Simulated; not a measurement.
Runs of the program on NiO2. Symmetry: P6_3/mmc, No. 194, hexagonal system. The conventional cell has a = 2.912 Å, b = 2.912 Å, c = 10.555 Å, α = 90.00°, β = 90.00°, γ = 120.00°. Ni (site symmetry -3m) has 6 O at 1.93 Å as nearest neighbours. Around O (site symmetry 3m) lie 3 Ni at 1.93 Å. The cell comes from a database or a generator and needn't be the stable form of this composition.

```csv
spin,fixed moment (μB),pressure (GPa),moment (μB),largest force (eV/Å)
"collinear, ferromagnetic start",2.0,-5.6,2.00,0.59
"collinear, ferromagnetic start",4.0,-0.4,4.00,(a)
"collinear, program default start",0.0,-9.7,0.00,0.60
"collinear, ferromagnetic start",1.5,-6.9,1.50,0.60
"collinear, ferromagnetic start",0.5,(b),0.50,0.61
```

Alike in all rows: task single point; level PBE; potentials or basis built-in PAW; cell as given; k mesh 9 × 9 × 2; cutoff (eV) 420; smearing fermi-dirac 0.05 eV.

Problem. Fill in the values left out.

Solution. (a) 0.41; (b) -8.9.

Caveats: the total moment is fixed, so each spin has its own Fermi level; the thresholds are loose for stress.

Time and hardware: 5 timed runs behind this (PBE single point; inputs of 6 atoms) took 2.1 to 6.6 s of wall time each (median 4.8 s), on 2 threads of Intel Xeon Platinum 8488C (Sapphire Rapids). The hosts were shared with other jobs. The program was a development build.
